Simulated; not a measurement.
## TaP: one input, then a changed one

The cell comes from COD entry 9008974, which wasn't checked; take it as a given geometry.

First run: DFT, PBE, PAW with the program's default frozen-core files, scalar-relativistic.

Command: `dft run input.yaml --threads 1 --pin off --max-ram 3072MiB --backend cpu --events-out ev --progress --plain --runs-dir out` The run took about 130 s on 1 thread of a shared machine.

```yaml
crystal:
  lattice:
    - [-1.665, 1.665, 5.695]
    - [1.665, -1.665, 5.695]
    - [1.665, 1.665, -5.695]
  atoms:
    - { symbol: Ta, position: [0.0, 0.0, 0.0] }
    - { symbol: Ta, position: [0.75, 0.25, 0.5] }
    - { symbol: P, position: [0.5, 0.5, 0.0] }
    - { symbol: P, position: [0.25, 0.75, 0.5] }
kpoints:
  mp_grid: { grid: [17, 17, 17] }
  band_path:
    path:
      - [0.0, 0.0, 0.0]
      - [0.0, 0.0, 0.5]
      - [0.25, 0.25, 0.25]
      - [0.0, 0.5, 0.0]
      - [0.0, 0.0, 0.0]
      - [0.5, 0.5, -0.5]
      - [0.2713688439, 0.7286311561, -0.2713688439]
      - [-0.2713688439, 0.2713688439, 0.2713688439]
      - [0.0, 0.0, 0.0]
    npoints: 8
scf:
  occupations: { method: fermi_dirac, width: 0.05 }
hamiltonian:
  xc: pbe
  pseudopotentials: { kind: paw }
output:
  forces: true
  stress: true
  eigenvalues: true
  efg: { contact_densities: true }
  populations: true
  bader: true
  dos: { projected: true, de: 0.2, e_range: [-14, 8] }
  write_density: true
  write_potential: true
  elf: true
  volumetric_format: npy
```

Result: converged; pressure 18.52 GPa; no gap on the k mesh; 6 SCF iterations.

Spin–orbit coupling is left out, though it moves levels of the heavy atoms by tenths of an eV or more.

The input is then changed:

```diff
@@ -27,5 +27,5 @@
 hamiltonian:
   xc: pbe
-  pseudopotentials: { kind: paw }
+  pseudopotentials: { kind: paw_fr }
 output:
   forces: true
@@ -34,9 +34,8 @@
   efg: { contact_densities: true }
   populations: true
-  bader: true
-  dos: { projected: true, de: 0.2, e_range: [-14, 8] }
-  write_density: true
-  write_potential: true
-  elf: true
-  volumetric_format: npy
+basis:
+  ecutwfc: "550 eV"
+magnetization:
+  noncollinear: true
+  spin_orbit: true
```

**Question.** Predict the outcome of the changed run.

**Answer.** It converged; pressure 18.31 GPa; no gap on the k mesh; 7 SCF iterations.
